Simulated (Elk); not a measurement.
Crystal: CdSe.

```
Cd Se
1.0
     0.00000    3.07027    3.07027
     3.07027    0.00000    3.07027
     3.07027    3.07027    0.00000
Cd Se
1 1
Cartesian
  0.0000 0.0000 0.0000
  1.5351 1.5351 1.5351
```

Measurements of this composition are mostly on another form, of space group No. 186.

Base run:

```yaml
Program: Elk 11.2.3 (patched build)
Functional: LDA
Potentials_or_basis: APW+lo
rgkmax: 8
k_mesh: 8 × 8 × 8
Occupations: fermi-dirac, width 0.05 eV
Spin: no spin polarisation
```

Its results: band gap on the k mesh 0.27 eV, direct.

Task: The run is repeated on the same cell with these changes: spin from no spin polarisation to spin-orbit coupling, no magnetisation. What comes out?

Result: Band gap on the k mesh 0.15 eV, direct.

Spin-orbit coupling splits the band edges, which narrows the gap.

Caveats: some core charge leaks from the spheres; spin-orbit coupling enters by a second variation, which tends to give splittings of heavy p shells too low and no reliable volumes (some runs).

Wall-clock times with 2 atoms in the input: LDA band structure, 17 s; LDA band structure with spin-orbit coupling, 1.8 min. They ran on 4 threads of Arm Neoverse V1. Launch command: `OMP_NUM_THREADS=4 elk`. Each time covers all that its run computed. The hosts were shared, so the times are rough.
